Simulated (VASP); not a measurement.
NbC, 4 atoms in the cell. It takes space group P6_3/mmc (No. 194, hexagonal). The conventional cell has a = 3.136 Å, b = 3.136 Å, c = 5.366 Å, α = 90.00°, β = 90.00°, γ = 120.00°. Around Nb (site symmetry -6m2) lie 6 C at 2.25 Å. C (site symmetry -3m) has 6 Nb at 2.25 Å as nearest neighbours. The cell comes from a database or a generator and needn't be the stable form of this composition.

* Program: VASP 6.6.1
* Task: single point
* Functional: PBEsol
* Potentials or basis: VASP PAW PBE potentials, release 64 (Nb_sv, C)
* Cutoff: 520 eV
* k mesh: 7 × 7 × 4
* Occupations: methfessel-paxton, width 0.05 eV
* Spin: collinear spin, zero start
* Starting moments: [0.0, 0.0, 0.0, 0.0] μB
* Dipole correction: no
* Further INCAR settings: ALGO = Normal; EDIFF = 1e-06; NBANDS = 29

Potentials or basis: VASP PAW PBE potentials, release 64 (Nb_sv, C).

Launch:

```sh
$ cat potpaw_PBE.64/Nb_sv/POTCAR potpaw_PBE.64/C/POTCAR > POTCAR
$ mpirun -np 1 vasp_std > vasp.out
```

Hardware: 1 thread of Intel(R) Xeon(R) Platinum 8488C (Sapphire Rapids) (shared host).

Problem. How long does it take, and how much memory?

Solution. It took 33 s on 1 thread of Intel(R) Xeon(R) Platinum 8488C (Sapphire Rapids), on a shared host, peak memory 0.19 GiB. Counts: scf iterations 14, k points 24.
